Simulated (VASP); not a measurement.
A run of VASP 6.6.1 is set up as follows.

INCAR

```
PREC     = Accurate       # precision mode
ENCUT    = 520            # plane-wave cutoff, eV
EDIFF    = 1E-6           # SCF threshold, eV
ISMEAR   = 0              # smearing method
SIGMA    = 0.05           # smearing width, eV
LREAL    = F              # projectors in reciprocal space
LASPH    = T              # aspherical terms in the spheres
NELM     = 100            # most SCF steps
ALGO     = Fast           # electronic algorithm
ISIF     = 2              # what is computed and relaxed
LWAVE    = F              # write WAVECAR
LCHARG   = F              # write CHGCAR
GGA      = PE             # functional
NBANDS   = 11             # bands
```

File KPOINTS:

```
regular mesh
0
Gamma
  10 10 10
```

POSCAR

```
MgTe
1.0
    0.0000000000      3.0816901922      3.0816901922
    3.0816901922      0.0000000000      3.0816901922
    3.0816901922      3.0816901922      0.0000000000
Mg Te
1 1
Direct
    0.0000000000      0.0000000000      0.0000000000
    0.5000000000      0.5000000000      0.5000000000
```

Potentials or basis: VASP PAW PBE potentials, release 64 (Mg, Te).

The run is started by

```bash
$ cat potpaw_PBE.64/Mg/POTCAR potpaw_PBE.64/Te/POTCAR > POTCAR
$ mpirun -np 1 vasp_std > vasp.out
```

(1) What does it give for the band gap on the k mesh?

(2) What does it give for the pressure?

Results:

(1) 0.36 eV, indirect (least direct gap 1.55 eV).

(2) -3.6 GPa.

Caveat: spin-orbit coupling is left out, which moves the levels of the heavy elements.

Time and hardware: the PBE single point behind this (2 atoms in its input) needed 19 s of wall time on one MPI rank of Intel Xeon Platinum 8488C (Sapphire Rapids). The host was shared, so the time is rough.
